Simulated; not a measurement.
# YbAg: one input, then a changed one

The cell is COD entry 2310067, as deposited and not checked against the literature; nothing was relaxed. The listed cell was then made from it by scaling, straining or moving an atom.

First run: DFT, PBE, PAW with the program's default frozen-core files, scalar-relativistic.

Command: `dft run input.yaml --threads 1 --pin off --max-ram 3072MiB --backend cpu --events-out ev --progress --plain --runs-dir out` The run took about 6.9 s on 1 thread of a shared machine.

```yaml
crystal:
  lattice:
    - [3.7508496898, 0.0, 0.0]
    - [0.0, 3.7508496898, 0.0]
    - [0.0, 0.0, 3.7508496898]
  atoms:
    - { symbol: Yb, position: [0.5, 0.5, 0.5] }
    - { symbol: Ag, position: [0.0, 0.0, 0.0] }
kpoints:
  mp_grid: { grid: [11, 11, 11] }
scf:
  occupations: { method: fermi_dirac, width: 0.05 }
hamiltonian:
  xc: pbe
  pseudopotentials: { kind: paw }
output:
  forces: true
  stress: true
  eigenvalues: true
  efg: { contact_densities: true }
```

Result: converged; pressure -2.58 GPa; 8 SCF iterations.

Semilocal functionals without a Hubbard term describe localised f shells poorly; where the shell is localised, the real material differs.

Spin–orbit coupling is left out, though it moves levels of the heavy atoms by tenths of an eV or more.

The input is then changed:

```diff
@@ -8,7 +8,8 @@
     - { symbol: Ag, position: [0.0, 0.0, 0.0] }
 kpoints:
-  mp_grid: { grid: [11, 11, 11] }
+  mp_grid: { grid: [4, 4, 4] }
 scf:
   occupations: { method: fermi_dirac, width: 0.05 }
+  mixing: { preconditioner: kerker_dos }
 hamiltonian:
   xc: pbe
```

(1) Predict the outcome of the changed run.

Results:

(1) It converged; energy at zero smearing -72.4 meV/atom from the first run; pressure -3.22 GPa; 15 SCF iterations.
